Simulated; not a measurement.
# GaAs (Pmm2): a series of runs

One crystal, GaAs, is run at these levels: PBE, LDA; tasks: band structure.

Everything below comes from runs of the program. Logs are shortened: lines on timing, memory, paths and dates and some standing lists are left out, and cuts for length are marked.

## 1. Starting point

It takes space group Pmm2 (No. 25, orthorhombic). Conventional cell: a = 2.675 Å, b = 5.269 Å, c = 2.822 Å, α = 90.00°, β = 90.00°, γ = 90.00°. As (site symmetry mm2) is surrounded by 4 As at 2.68 to 2.82 Å and 2 Ga at 2.82 Å. Around Ga (site symmetry mm2) lie 4 Ga at 2.68 to 2.82 Å and 2 As at 2.82 Å.

Measurements of this composition are mostly on another form, of space group No. 216.

## 2. Band structure, PBE

Input file input.yaml:

```yaml
crystal:
  lattice:
    - [2.675063, 0.0, 0.0]
    - [0.0, 5.269478, 0.0]
    - [0.0, 0.0, 2.8221]
  atoms:
    - { symbol: As, position: [0.0, 0.0, 0.000613] }
    - { symbol: Ga, position: [0.0, 0.5, 0.649387] }
kpoints:
  mp_grid: { grid: [10, 5, 9] }
  band_path:
    path:
      - [0.0, 0.0, 0.0]
      - [-0.5, 0.0, 0.0]
      - [-0.5, 0.0, -0.5]
      - [0.0, 0.0, -0.5]
      - [0.0, 0.0, 0.0]
      - [0.0, -0.5, 0.0]
      - [-0.5, -0.5, 0.0]
      - [-0.5, -0.5, -0.5]
    npoints: 6
scf:
  occupations: { method: fermi_dirac, width: 0.05 }
hamiltonian:
  xc: pbe
  pseudopotentials: { kind: all_electron, lapw: { basis_error: 0.001 } }
output:
  forces: true
  stress: true
  eigenvalues: true
```

Potentials or basis: all-electron LAPW, scalar-relativistic.

Started as:

```sh
$ dft run input.yaml --threads 1 --pin off --max-ram 3072MiB --backend cpu --events-out ev --progress --plain --runs-dir out
```

The log of the run:

```text
Warning: RAYON_NUM_THREADS=1 ignored (pool sized by the plan → 1); use --threads N
LAPW: plane waves up to 8.244 Å⁻¹, error target 1.0e-3 eV per atom; small_component_spin mean_spin; Ga in spheres of 1.338 Å, 21 of its electrons in bands, Dirac shells []; As in spheres of 1.338 Å, 23 of its electrons in bands, Dirac shells [] (how accurate: hamiltonian.pseudopotentials.lapw.basis_error, Limitations)
Engine: dft, aarch64-unknown-linux-gnu
Pseudopotentials: kind: all_electron
Pseudopotential: As, LAPW, valence charge 23, lapw/all_electron/scalar/gaussian/As, Koelling and Harmon's equation, gaussian nucleus
Pseudopotential: Ga, LAPW, valence charge 21, lapw/all_electron/scalar/gaussian/Ga, Koelling and Harmon's equation, gaussian nucleus
Functional definition: PBE
  parameter kappa = 0.804
  parameter beta = 0.06672455060314922
  exchange = pbe_x(kappa = kappa, mu = beta*pi^2/3)
  correlation = pbe_c(beta = beta)
Crystal: 2 atoms, lattice volume = 39.781 Å³
Basis set: ecut = 258.90908377537033 eV, 377 PW (Γ), exchange–correlation at level 2
Bands: 27, of which v1, the nominal top of the filled ones, is band 22 counted from 1 (21 counted from 0)
Symmetry: 4 space group operations
Space group: Pmm2 (ITA 25), of the structure as read, at distance tolerance 3.4e-5 Å
k-points: 90 of 450 (time reversal used)
Non-local potential: As, projectors of the file, none
Non-local potential: Ga, projectors of the file, none
Initial density: superposition of atomic densities (chi_scale 0.1, normalization cell, long waves kept (reshape's long-wave potential 0.12 eV rms))
Initial wavefunctions: plane waves of lowest kinetic energy (no species holds an atomic orbital)
Functional: x = pbe(κ = 0.804, μ = 0.2195149727645171), c = pbe(β = 0.06672455060314922)
iter 1 solved again at ethr=9.13e-5 eV; its pass at ethr=1.00e-1 eV (dr2=4.02e-2 eV) is discarded
SCF iter   1: F=—  HF=-114423.617641 eV  |F-HF|=—  |Δ(HF+E_count)|=         —  Δρ=1.19e-2  dr2=4.03e-2  ethr=9.13e-5  ⟨swp⟩=3.0  Hψ=16223  notcnv=0
preconditioner: auto → Kerker (q_TF=auto, 2.775 Å⁻¹)  [metal: Δε(μ)=0.066 eV  Ē_g=15.766 eV  σ=0.050 eV  W_gap=0.32  n_scr=16 (ndim 8)  ℏωp=25.0 eV  f_vac=0.000  D(μ)=0.97/eV (n_scr^D=2)]
SCF iter   2: F=—  HF=-114423.597339 eV  |F-HF|=—  |Δ(HF+E_count)|=   2.03e-2  Δρ=7.75e-3  dr2=2.22e-2  ethr=9.13e-5  ⟨swp⟩=2.0  Hψ=7372  notcnv=0
SCF iter   3: F=—  HF=-114423.594994 eV  |F-HF|=—  |Δ(HF+E_count)|=   2.34e-3  Δρ=5.27e-3  dr2=1.06e-2  ethr=5.05e-5  ⟨swp⟩=2.0  Hψ=7043  notcnv=0
SCF iter   4: F=—  HF=-114423.595197 eV  |F-HF|=—  |Δ(HF+E_count)|=   2.03e-4  Δρ=2.09e-3  dr2=2.72e-3  ethr=2.40e-5  ⟨swp⟩=2.0  Hψ=7052  notcnv=0
SCF iter   5: F=—  HF=-114423.595567 eV  |F-HF|=—  |Δ(HF+E_count)|=   3.70e-4  Δρ=7.36e-4  dr2=3.14e-4  ethr=6.18e-6  ⟨swp⟩=2.0  Hψ=7078  notcnv=0
SCF iter   6: F=—  HF=-114423.595289 eV  |F-HF|=—  |Δ(HF+E_count)|=   2.78e-4  Δρ=3.89e-4  dr2=6.79e-5  ethr=7.14e-7  ⟨swp⟩=2.0  Hψ=7043  notcnv=0
iter 7 solved again at ethr=1.46e-8 eV; its pass at ethr=1.54e-7 eV (dr2=6.41e-6 eV) is discarded
SCF iter   7: F=—  HF=-114423.595311 eV  |F-HF|=—  |Δ(HF+E_count)|=   2.16e-5  Δρ=1.20e-4  dr2=6.40e-6  ethr=1.46e-8  ⟨swp⟩=2.0  Hψ=12170  notcnv=0
SCF iter   8: F=—  HF=-114423.595313 eV  |F-HF|=—  |Δ(HF+E_count)|=   2.86e-6  Δρ=1.96e-5  dr2=1.13e-7  ethr=1.46e-8  ⟨swp⟩=3.0  Hψ=7376  notcnv=0
SCF iter   9: F=-114423.595313 eV  HF=-114423.595313 eV  |F-HF|=1.73e-8  |Δ(HF+E_count)|=   3.52e-8  Δρ=5.30e-6  dr2=1.08e-8  ethr=2.57e-10  ⟨swp⟩=2.4  Hψ=7081  notcnv=0
SCF 1 converged in 9 iterations: F = -114423.595313 eV  dr2 = 1.08e-8
NSCF: frozen V_eff on 43 k-points
SCF converged after 9 iterations
Free energy (F): -114423.595313 eV
Harris-Foulkes:  -114423.595313 eV  (|F-HF|=1.73e-8)
Internal energy: -114423.587416 eV  (E = F + TS)
E sigma→0 (E₀):  -114423.591365 eV
Entropy (-TS):   -0.007897 eV (-3.949 meV/atom)
Fermi energy:    11.522654 eV
--- Per-component energies (eV) ---
  E_band       = -2039.856351
  E_kinetic    = 116836.324131
  E_xc         = -4340.910277
  E_electrostatic = -226919.001270  (all electrons and nuclei)
  E_smearing   = -0.007897  (= −TS)
  E_closure    = 0.000000  (closes the sum)
  E_atoms      = -114416.203472  (free atoms, spherical and without spin; not in F)
  Σ components = -114423.595313   (vs F -114423.595313, Δ=0.00e0)
  Basis errors (estimates in eV, not in F): energy 2.9e-4 per atom: plane waves 2.6e-4 (1.4e-4 summed), levels above the bands 7.5e-56, relativity 2.3e-8, radial functions 3.5e-5, core shells 2.1e-10; eigenvalues (radial functions only) 8.0e-6; not estimated: angular momenta, meshes, grids; target (lapw.basis_error) 1.0e-3; muffin-tin radii Ga 1.338 Å, As 1.338 Å
--- Forces (eV/Å), atoms counted from 1 ---
  atom   1  As     0.00000000     0.00000000    -0.06131137
  atom   2  Ga     0.00000000     0.00000000     0.06131212
  max |Σ_I F_I| component: 7.42e-7 eV/Å
--- Stress (GPa, compression-positive) ---
       -1.446981       0.000000       0.000000
        0.000000       0.713574       0.000000
        0.000000       0.000000       0.629526
  P = ⅓ Tr σ = -0.0346 GPa (-0.346 kbar)
--- Band table (eV; the first three rows and the last of 90) ---
  k-point 0: bands = ["-173.9169", "-132.1650", "-117.3063", "-117.2994", "-117.2603", "-82.9071", "-82.9051", "-82.8696", "-24.4054", "-24.3198", "-24.3145", "-24.2999", "-24.2874", "-3.5646", "-3.4485", "-3.2000", "-3.1340", "-3.0835", "-2.1526", "3.8559", "6.0821", "15.3791", "17.1434", "18.5299", "19.3418", "21.5813", "22.7122"]
  k-point 1: bands = ["-173.9169", "-132.1650", "-117.3064", "-117.2994", "-117.2603", "-82.9076", "-82.9051", "-82.8696", "-24.4008", "-24.3169", "-24.3164", "-24.3022", "-24.2872", "-3.5484", "-3.4205", "-3.2199", "-3.1326", "-3.0950", "-1.9491", "4.0612", "6.3143", "13.2837", "17.3194", "18.3000", "18.6314", "21.9744", "23.2843"]
  k-point 2: bands = ["-173.9169", "-132.1649", "-117.3066", "-117.2994", "-117.2603", "-82.9089", "-82.9050", "-82.8695", "-24.3906", "-24.3212", "-24.3083", "-24.3081", "-24.2868", "-3.5182", "-3.3436", "-3.2691", "-3.1293", "-3.1238", "-1.3478", "4.6617", "6.9925", "10.2799", "15.5707", "17.0400", "17.8124", "22.2169", "22.7791"]
  k-point 89: bands = ["-173.9167", "-132.1642", "-117.3069", "-117.3012", "-117.2602", "-82.9106", "-82.9042", "-82.8785", "-24.3656", "-24.3185", "-24.3153", "-24.2879", "-24.2670", "-3.4261", "-3.3232", "-3.3206", "-3.1786", "-2.9584", "4.2363", "7.9850", "8.7544", "9.7196", "11.5737", "12.2594", "15.2831", "16.4526", "16.5406"]
```

Run time: 50 s. Hardware: 1 thread of Arm Neoverse V1, shared host; peak memory 0.38 GiB.

What came out:

* Free energy: -114423.5953 eV
* Pressure: 0.0 GPa
* Largest force: 0.061 eV/Å
* Band gap along the path: none (metal or under the smearing width)

Forces in eV/Å, atoms in the order of the input:
```
As   0.000  0.000 -0.061
Ga   0.000  0.000  0.061
```

Stress tensor (GPa, compression positive):
```
-1.45  0.00  0.00
 0.00  0.71  0.00
 0.00  0.00  0.63
```

Levels at the corners of the path, in eV from the Fermi level:
| point | band 20 | band 21 | band 22 | band 23 | band 24 | band 25 |
| --- | --- | --- | --- | --- | --- | --- |
| Γ | -7.67 | -5.44 | 3.86 | 5.62 | 7.01 | 7.82 |
| X | -6.02 | -3.05 | -2.35 | -1.62 | 3.59 | 6.31 |
| S | -3.53 | -3.36 | 0.15 | 0.72 | 1.40 | 1.73 |
| Y | -6.68 | -3.11 | -2.11 | -1.99 | 1.24 | 7.61 |
| Γ | -7.67 | -5.44 | 3.86 | 5.62 | 7.01 | 7.82 |
| Z | -9.57 | -0.56 | 0.74 | 3.99 | 5.80 | 8.62 |
| U | -5.61 | -5.31 | -2.90 | 2.81 | 4.47 | 6.43 |
| R | -3.42 | -3.03 | -1.48 | 0.08 | 0.23 | 3.53 |

## 3. Band structure, LDA

Edit input.yaml of step 2 so:

```diff
@@ -24,3 +24,3 @@
 hamiltonian:
-  xc: pbe
+  xc: lda
   pseudopotentials: { kind: all_electron, lapw: { basis_error: 0.001 } }
```

Potentials or basis: all-electron LAPW, scalar-relativistic.

Started as:

```sh
$ dft run input.yaml --threads 1 --pin off --max-ram 3072MiB --backend cpu --events-out ev --progress --plain --runs-dir out
```

The log of the run:

```text
Warning: RAYON_NUM_THREADS=1 ignored (pool sized by the plan → 1); use --threads N
LAPW: plane waves up to 8.252 Å⁻¹, error target 1.0e-3 eV per atom; small_component_spin mean_spin; Ga in spheres of 1.338 Å, 21 of its electrons in bands, Dirac shells []; As in spheres of 1.338 Å, 23 of its electrons in bands, Dirac shells [] (how accurate: hamiltonian.pseudopotentials.lapw.basis_error, Limitations)
[... 4 set-up lines as earlier in the session ...]
Functional definition: SPW92
  exchange = slater_x
  correlation = pw_c
Crystal: 2 atoms, lattice volume = 39.781 Å³
Basis set: ecut = 259.4669423490124 eV, 385 PW (Γ), exchange–correlation at level 2
Bands: 27, of which v1, the nominal top of the filled ones, is band 22 counted from 1 (21 counted from 0)
[... 2 set-up lines as earlier in the session ...]
k-points: 90 of 450 (time reversal used)
[... 4 set-up lines as earlier in the session ...]
Functional: x = slater, c = lda
iter 1 solved again at ethr=8.75e-5 eV; its pass at ethr=1.00e-1 eV (dr2=3.85e-2 eV) is discarded
SCF iter   1: F=—  HF=-114265.332187 eV  |F-HF|=—  |Δ(HF+E_count)|=         —  Δρ=1.17e-2  dr2=3.86e-2  ethr=8.75e-5  ⟨swp⟩=3.0  Hψ=16258  notcnv=0
preconditioner: auto → Kerker (q_TF=auto, 2.775 Å⁻¹)  [metal: Δε(μ)=0.059 eV  Ē_g=15.770 eV  σ=0.050 eV  W_gap=0.28  n_scr=16 (ndim 8)  ℏωp=25.0 eV  f_vac=0.000  D(μ)=0.99/eV (n_scr^D=2)]
SCF iter   2: F=—  HF=-114265.300632 eV  |F-HF|=—  |Δ(HF+E_count)|=   3.16e-2  Δρ=7.44e-3  dr2=2.04e-2  ethr=8.75e-5  ⟨swp⟩=2.0  Hψ=7319  notcnv=0
SCF iter   3: F=—  HF=-114265.294675 eV  |F-HF|=—  |Δ(HF+E_count)|=   5.96e-3  Δρ=5.07e-3  dr2=9.59e-3  ethr=4.64e-5  ⟨swp⟩=2.0  Hψ=7041  notcnv=0
SCF iter   4: F=—  HF=-114265.292876 eV  |F-HF|=—  |Δ(HF+E_count)|=   1.80e-3  Δρ=2.05e-3  dr2=2.50e-3  ethr=2.18e-5  ⟨swp⟩=2.0  Hψ=7044  notcnv=0
SCF iter   5: F=—  HF=-114265.292628 eV  |F-HF|=—  |Δ(HF+E_count)|=   2.47e-4  Δρ=7.27e-4  dr2=3.11e-4  ethr=5.68e-6  ⟨swp⟩=2.0  Hψ=7050  notcnv=0
SCF iter   6: F=—  HF=-114265.292388 eV  |F-HF|=—  |Δ(HF+E_count)|=   2.40e-4  Δρ=3.45e-4  dr2=5.31e-5  ethr=7.06e-7  ⟨swp⟩=2.0  Hψ=7043  notcnv=0
iter 7 solved again at ethr=8.12e-9 eV; its pass at ethr=1.21e-7 eV (dr2=3.57e-6 eV) is discarded
SCF iter   7: F=—  HF=-114265.292387 eV  |F-HF|=—  |Δ(HF+E_count)|=   4.70e-7  Δρ=8.91e-5  dr2=3.57e-6  ethr=8.12e-9  ⟨swp⟩=2.0  Hψ=12017  notcnv=0
SCF iter   8: F=—  HF=-114265.292387 eV  |F-HF|=—  |Δ(HF+E_count)|=   1.40e-7  Δρ=1.67e-5  dr2=1.17e-7  ethr=8.11e-9  ⟨swp⟩=2.0  Hψ=7042  notcnv=0
SCF iter   9: F=-114265.292387 eV  HF=-114265.292387 eV  |F-HF|=3.32e-9  |Δ(HF+E_count)|=   6.24e-8  Δρ=3.75e-6  dr2=7.32e-9  ethr=2.66e-10  ⟨swp⟩=2.1  Hψ=7052  notcnv=0
SCF 1 converged in 9 iterations: F = -114265.292387 eV  dr2 = 7.32e-9
NSCF: frozen V_eff on 43 k-points
SCF converged after 9 iterations
Free energy (F): -114265.292387 eV
Harris-Foulkes:  -114265.292387 eV  (|F-HF|=3.32e-9)
Internal energy: -114265.284421 eV  (E = F + TS)
E sigma→0 (E₀):  -114265.288404 eV
Entropy (-TS):   -0.007966 eV (-3.983 meV/atom)
Fermi energy:    11.180350 eV
--- Per-component energies (eV) ---
  E_band       = -2046.417772
  E_kinetic    = 116627.725234
  E_xc         = -4179.482462
  E_electrostatic = -226713.527193  (all electrons and nuclei)
  E_smearing   = -0.007966  (= −TS)
  E_closure    = 0.000000  (closes the sum)
  E_atoms      = -114256.505973  (free atoms, spherical and without spin; not in F)
  Σ components = -114265.292387   (vs F -114265.292387, Δ=0.00e0)
  Basis errors (estimates in eV, not in F): energy 2.7e-4 per atom: plane waves 2.5e-4 (1.4e-4 summed), levels above the bands 1.5e-55, relativity 1.8e-9, radial functions 2.2e-5, core shells 1.9e-10; eigenvalues (radial functions only) 8.5e-6; not estimated: angular momenta, meshes, grids; target (lapw.basis_error) 1.0e-3; muffin-tin radii Ga 1.338 Å, As 1.338 Å
--- Forces (eV/Å), atoms counted from 1 ---
  atom   1  As     0.00000000     0.00000000    -0.09826259
  atom   2  Ga     0.00000000     0.00000000     0.09826533
  max |Σ_I F_I| component: 2.75e-6 eV/Å
--- Stress (GPa, compression-positive) ---
       -6.805848       0.000000       0.000000
        0.000000      -4.248765       0.000000
        0.000000       0.000000      -4.573932
  P = ⅓ Tr σ = -5.2095 GPa (-52.095 kbar)
--- Band table (eV; the first three rows and the last of 90) ---
  k-point 0: bands = ["-173.2305", "-131.6010", "-117.1615", "-117.1552", "-117.1192", "-82.8323", "-82.8299", "-82.7968", "-24.7780", "-24.6945", "-24.6852", "-24.6729", "-24.6608", "-3.9552", "-3.8345", "-3.5862", "-3.5211", "-3.4708", "-2.4967", "3.4685", "5.7869", "15.0061", "16.7524", "18.1151", "19.0072", "21.3262", "22.3677"]
  k-point 1: bands = ["-173.2305", "-131.6010", "-117.1616", "-117.1552", "-117.1192", "-82.8328", "-82.8298", "-82.7967", "-24.7736", "-24.6915", "-24.6871", "-24.6752", "-24.6606", "-3.9390", "-3.8066", "-3.6060", "-3.5198", "-3.4822", "-2.2938", "3.6726", "6.0188", "12.9424", "16.9263", "17.8894", "18.2331", "21.7456", "22.9697"]
  k-point 2: bands = ["-173.2305", "-131.6009", "-117.1618", "-117.1552", "-117.1192", "-82.8341", "-82.8297", "-82.7967", "-24.7635", "-24.6919", "-24.6826", "-24.6810", "-24.6602", "-3.9087", "-3.7298", "-3.6552", "-3.5164", "-3.5112", "-1.6954", "4.2688", "6.6959", "9.9589", "15.1909", "16.6679", "17.4125", "21.9225", "22.5400"]
  k-point 89: bands = ["-173.2304", "-131.6001", "-117.1621", "-117.1571", "-117.1190", "-82.8358", "-82.8289", "-82.8059", "-24.7364", "-24.6919", "-24.6883", "-24.6606", "-24.6412", "-3.8135", "-3.7109", "-3.7069", "-3.5654", "-3.3471", "3.8178", "7.6841", "8.4373", "9.3475", "11.2362", "11.8488", "15.0028", "16.0463", "16.2950"]
```

bands.tsv:

```text
# k_distance	band_0	band_1	band_2	band_3	band_4	band_5	band_6	band_7	band_8	band_9	band_10	band_11	band_12	band_13	band_14	band_15	band_16	band_17	band_18	band_19	band_20	band_21	band_22	band_23	band_24	band_25	band_26
# fermi_ev = 11.180350
[... 53 lines left out ...]
7.273483	-184.410729	-142.780501	-128.342455	-128.337431	-128.299371	-94.016003	-94.009265	-93.986278	-35.915966	-35.872363	-35.867941	-35.843168	-35.821734	-14.987300	-14.892488	-14.882634	-14.749792	-14.536452	-7.548817	-3.601968	-2.356235	-2.327647	-0.161802	1.030656	4.049034	5.251201	5.293075
7.459018	-184.410727	-142.780485	-128.342507	-128.337428	-128.299368	-94.016294	-94.009246	-93.986257	-35.917404	-35.872217	-35.869199	-35.839136	-35.821426	-14.999095	-14.891924	-14.890430	-14.741259	-14.519835	-7.158604	-3.379089	-2.990880	-1.503084	0.006564	0.230002	3.590167	4.696402	5.389161
```

Wall time 51 s (1 thread of Arm Neoverse V1, shared host); peak memory 0.37 GiB.

Results:

```yaml
Free_energy: -114265.2924 eV
Pressure: -5.2 GPa
Largest_force: 0.098 eV/Å
Band_gap_along_the_path: none (metal or under the smearing width)
```

Forces in eV/Å, atoms in the order of the input:
```
As   0.000  0.000 -0.098
Ga   0.000  0.000  0.098
```

Stress tensor (GPa, compression positive):
```
-6.81  0.00  0.00
 0.00 -4.25  0.00
 0.00  0.00 -4.57
```

Levels at the corners of the path, in eV from the Fermi level:
```csv
point,band 20,band 21,band 22,band 23,band 24,band 25
Γ,-7.71,-5.39,3.83,5.57,6.93,7.83
X,-5.98,-3.16,-2.32,-1.60,3.67,6.24
S,-3.49,-3.34,0.15,0.74,1.30,1.64
Y,-6.67,-3.16,-2.07,-1.98,1.27,7.52
Γ,-7.71,-5.39,3.83,5.57,6.93,7.83
Z,-9.57,-0.56,0.73,3.96,5.75,8.54
U,-5.57,-5.35,-2.87,2.76,4.42,6.36
R,-3.38,-2.99,-1.50,0.01,0.23,3.59
```
